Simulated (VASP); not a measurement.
The system is HgS.

```
Hg S
1.0
     0.00000    2.92585    2.92585
     2.92585    0.00000    2.92585
     2.92585    2.92585    0.00000
Hg S
1 1
Direct
  0.00000 0.00000 0.00000
  0.75000 0.75000 0.75000
```

Measurements of this composition are mostly on another form, of space group No. 152.

Base run:

* Program: VASP 6.6.1
* Functional: PBE
* Potentials or basis: VASP PAW PBE potentials, release 64 (Hg, S)
* Cutoff: 520 eV
* k mesh: 8 × 8 × 8
* Occupations: gaussian, width 0.015 eV
* Spin: no spin polarisation

Its results: band gap on the k mesh none (metal or under the smearing width); pressure 4.7 GPa.

The run is repeated on the same cell with these changes: functional from PBE to LAK; occupations from gaussian, width 0.015 eV to fermi-dirac, width 0.05 eV. What comes out?

Band gap on the k mesh 0.11 eV, direct; pressure 6.5 GPa.

Caveats: the PAW data sets were made with another functional, which shifts forces and pressure a little (some runs); spin-orbit coupling is left out, which moves the levels of the heavy elements (some runs).

Wall time of the runs with 2 atoms in the input: PBE single point, 17 s on one MPI rank of Intel Xeon Platinum 8259CL (Skylake/Cascade Lake); LAK band structure, 3.1 min on one MPI rank of Intel Xeon Platinum 8175M (Skylake/Cascade Lake). This isn't a like-for-like benchmark. The hosts were shared with other jobs, which can slow a run.
